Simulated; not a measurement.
## LiGaH4, one structure, two calculations

Cell: a Materials Project structure (computed, not necessarily an observed phase), taken as it stands.

Space group P2_1/c (No. 14); a = 4.8831, b = 7.8366, c = 8.0283 Å, β = 112.77°.

| site | Wyckoff | site symmetry | x | y | z |
| --- | --- | --- | --- | --- | --- |
| Li | 4e | 1 | 0.4208 | 0.4600 | 0.6775 |
| Ga | 4e | 1 | 0.1591 | 0.7943 | 0.4329 |
| H9 | 4e | 1 | 0.8040 | 0.1051 | 0.7293 |
| H13 | 4e | 1 | 0.6358 | 0.3761 | 0.5237 |
| H17 | 4e | 1 | 0.2621 | 0.9083 | 0.6101 |
| H21 | 4e | 1 | 0.8229 | 0.7350 | 0.3767 |

One atom of each set is listed.

First run. Computed with an electronic-structure code: DFT, PBE, plane waves and PAW, scalar-relativistic, 420 eV cutoff, Γ-centred 6×4×4 k-points, Fermi–Dirac smearing 0.02 eV.

| site | V_zz (10²¹ V/m²) | η |
| --- | --- | --- |
| Li | 0.045 | 0.08 |
| Ga | 3.20 | 0.11 |
| H9 | 1.18 | 0.04 |
| H13 | 0.91 | 0.35 |
| H17 | 1.20 | 0.09 |
| H21 | 1.14 | 0.10 |

Second run. The same atoms and settings, except that the functional is r2SCAN and the cutoff is 500 eV.

Task: Given the first result, estimate the second.

Result: 

```csv
site,V_zz,η,change of V_zz
Li,0.041,0.11,0.00
Ga,3.26,0.11,+0.06
H9,1.18,0.04,0.00
H13,0.89,0.36,-0.02
H17,1.19,0.09,-0.01
H21,1.14,0.10,0.00
```

The largest change of V_zz is on Ga, from 3.20 to 3.26. In per cent, |V_zz| changes by +2 on Ga, -2 to 0 on H (all sites that start above 0.5).

Time and hardware: of two timed runs behind this (inputs of 24 atoms), the shorter needed 48 s of wall time and the longer 1.8 min, on one thread of Arm Neoverse V2. Launch command: `dft run input.yaml --threads 1 --pin off --max-ram 2560MiB --backend cpu --events-out ev --progress --plain --runs-dir out`. The hosts were shared, so the times are rough. The program was a development build.
